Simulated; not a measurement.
**AlHO₂ — 17O NMR of the central transition**

Cell: a Materials Project structure (computed, not necessarily an observed phase), atoms as given.

Space group Pnma (No. 62); a = 8.4003, b = 2.8444, c = 4.8698 Å.

```csv
site,Wyckoff,site symmetry,x,y,z
Al,4c,.m.,0.6473,0.2500,0.3885
H,4c,.m.,0.9240,0.7500,0.3663
O9,4c,.m.,0.0011,0.7500,0.2095
O13,4c,.m.,0.2603,0.7500,0.9572
```

One atom of each set is listed.

All values are calculated (DFT, r2SCAN, plane waves and PAW, scalar-relativistic, 500 eV cutoff, Γ-centred 3×7×4 k-points, Fermi–Dirac smearing 0.02 eV), not measured.

17O has I = 5/2 and Q = -25.58 mb (Pyykkö 2018); at 28.2 T its Larmor frequency is ν₀ = 162.8 MHz. Only the quadrupole interaction is simulated: positions count from each site's isotropic chemical shift, and J coupling is left out, as are shift anisotropy and dipolar coupling, which fast spinning averages.

(1) Give C_Q, η, the quadrupolar product P_Q = |C_Q|(1 + η²/3)^½, the second-order isotropic shift and the breadth of the pattern (fast magic-angle spinning) for each O site.

Results:

(1) 

```tsv
site	first shell	C_Q (MHz)	η	P_Q (MHz)	δ_QIS (ppm)	breadth (kHz)
O9	1 H at 1.00 Å, 3 Al at 1.94–2.00 Å	-5.37	0.05	5.37	-6.53	2.31
O13	3 Al at 1.85–1.87 Å; also 3 H at 1.62–2.63 Å	1.95	0.53	2.04	-0.940	0.355
```

δ_QIS = −(ν_Q²/30ν₀²)[I(I+1) − 3/4](1 + η²/3) × 10⁶ ppm with ν_Q = 3|C_Q|/[2I(2I−1)]; it falls as 1/B₀² in ppm, and the breadth as 1/B₀ in kHz.

At O9 V_zz points along its shortest bond, to H (within 2°). At O13 V_zz stands upright on the plane through its three neighbours (within 1°).

Hardware: 1 thread of Arm Neoverse V1 (aarch64; 8 cores open to the job, memory cap 2.5 GiB, no GPU), a shared host with a load of 0.2 a core. Wall time 28 s, CPU time 28 s, peak memory 0.65 GiB.
